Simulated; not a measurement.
A vibration from a frozen displacement in YTe

The calculation used an electronic-structure code, DFT PBEsol, scalar-relativistic, plane waves, PAW. Settings: plane waves to 420 eV, k-mesh 14×14×14 (Γ-centred), Gaussian smearing 0.15 eV. Spin–orbit coupling is left out, which matters for the heavy elements here. No spin polarisation. Energies are free energies at this smearing, counted from the undisturbed cell; pressure is positive in compression.

Reference structure (as given, not relaxed at this level; it stands at -0.5 GPa, and it needn't be the usual structure):

```
CELL_PARAMETERS angstrom
0.00000 3.04750 3.04750
3.04750 0.00000 3.04750
3.04750 3.04750 0.00000
ATOMIC_POSITIONS crystal
Y 0.00000 0.00000 0.00000
Te 0.50000 0.50000 0.50000
```

Every Te atom is moved by x along the Cartesian unit vector (0.000, -0.707, -0.707); the cell and all other atoms stay fixed. The cell's volume is 56.61 Å³; the moved atoms weigh 127.600 u together and the others 88.906 u. Some rows repeat others by symmetry and weren't run.

```csv
x (Å),ΔE (meV/cell),total force on the moved atoms along the move (eV/Å),pressure (GPa)
-0.1000,29.33,0.5876,-0.2012
-0.0875,22.44,0.5138,-0.2662
-0.0750,16.48,0.4400,-0.3227
-0.0625,11.44,0.3664,-0.3705
-0.0500,7.32,0.2930,-0.4096
-0.0375,4.12,0.2196,-0.4401
-0.0250,1.83,0.1464,-0.4619
-0.0125,0.46,0.0733,-0.4751
0.0000,0.00,0.0000,-0.4794
0.0125,0.46,-0.0733,-0.4751
0.0250,1.83,-0.1464,-0.4619
0.0375,4.12,-0.2196,-0.4401
0.0500,7.32,-0.2930,-0.4096
0.0625,11.44,-0.3664,-0.3705
0.0750,16.48,-0.4400,-0.3227
0.0875,22.44,-0.5138,-0.2662
0.1000,29.33,-0.5876,-0.2012
```

Question: What frequency belongs to this motion?

Answer: The force constant is k = −dF/dx = 5.861 eV/Å², from the parabola through x = -0.0125, 0 and 0.0125. In every cell the moved atoms swing against the rest, so the mass is μ = m₁m₂/(m₁ + m₂) = 52.398 u, and ν̃ = 521.5 cm⁻¹ × √(|k|/μ) = 174 cm⁻¹. To first order in x, and within 1 %, the force on every atom lies along the move and, within each of the two groups, in proportion to the atom's mass, so this is itself a mode at the zone centre of this cell.

Question: How far does the harmonic law reach?

Answer: At x = -0.100 Å, kx²/2 = 29.30 meV against the computed 29.33 meV (+0.1 %): the well is still close to harmonic there.

In a metal these slopes depend on the k mesh and the smearing.

Time and hardware: 9 of the runs behind this (PBEsol single point; inputs of 2 atoms) needed 5.9 to 68 s of wall time each (median 34 s), on one thread of Arm Neoverse V1 or Arm Neoverse V2. Launch command: `dft run input.yaml --threads 1 --pin off --max-ram 2560MiB --backend cpu --events-out ev --progress --plain --runs-dir out`. The hosts were shared, so the times are rough. The program was a development build.
